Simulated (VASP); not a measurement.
Crystal: MgF2.

```
Mg F
1.0
     4.64398    0.00000    0.00000
     0.00000    4.73495    0.00000
     0.00000    0.00000    3.09233
Mg F
2 4
Direct
  0.50000 0.50000 0.50000
  0.00000 0.00000 0.00000
  0.78583 0.17982 0.50000
  0.21417 0.82018 0.50000
  0.28583 0.32018 0.00000
  0.71417 0.67982 0.00000
```

The cell comes from a database or a generator and needn't be the stable form of this composition.

```yaml
Program: VASP 6.6.1
Task: relaxation of cell and atoms
Functional: PBEsol
Potentials_or_basis: VASP PAW PBE potentials, release 64 (Mg, F)
Cutoff: 600 eV
k_mesh: 6 × 6 × 8
Occupations: gaussian, width 0.02 eV
Spin: no spin polarisation
```

At the start: pressure -4.2 GPa; volume 11.33 Å³/atom.

Problem. How do energy, volume and symmetry change on relaxing?

Solution. Over 14 steps the energy falls by 8.8 meV/atom and the volume is 10.87 Å³/atom (-4.1 %); space group P4_2/mnm (No. 136, to 0.05 Å).

The path:
```csv
step,energy change (eV),largest force (eV/Å),pressure (GPa),volume (Å³)
1,0.0000,0.1102,-4.24,68.00
2,-0.0420,0.0604,-0.07,65.09
3,-0.0421,0.0611,0.01,65.04
4,-0.0429,0.0507,0.03,65.01
5,-0.0438,0.0590,0.08,64.94
6,-0.0446,0.0542,0.07,64.96
7,-0.0467,0.0403,0.03,65.04
8,-0.0496,0.0250,-0.07,65.19
9,-0.0504,0.0654,-0.39,65.50
10,-0.0509,0.0460,-0.25,65.39
11,-0.0521,0.0336,0.00,65.23
12,-0.0526,0.0193,0.31,65.05
13,-0.0528,0.0121,-0.06,65.28
14,-0.0528,0.0042,0.03,65.22
```

Final structure:
```
Mg F
1.0
     4.61901    0.00000    0.00000
     0.00000    4.62678    0.00000
     0.00000    0.00000    3.05162
Mg F
2 4
Cartesian
  2.3095 2.3134 1.5258
  0.0000 0.0000 0.0000
  3.7091 0.9102 1.5258
  0.9099 3.7165 1.5258
  1.3996 1.4031 0.0000
  3.2195 3.2236 0.0000
```

Caveat: the PAW data sets were made with another functional, which shifts forces and pressure a little.

Cost: the PBEsol cell relaxation behind this (6 atoms in its input) needed 16 min (wall time) on one MPI rank of Intel Xeon Platinum 8259CL (Skylake/Cascade Lake). The command was `mpirun -np 1 vasp_std > vasp.out`. The host was shared, so the time is rough.
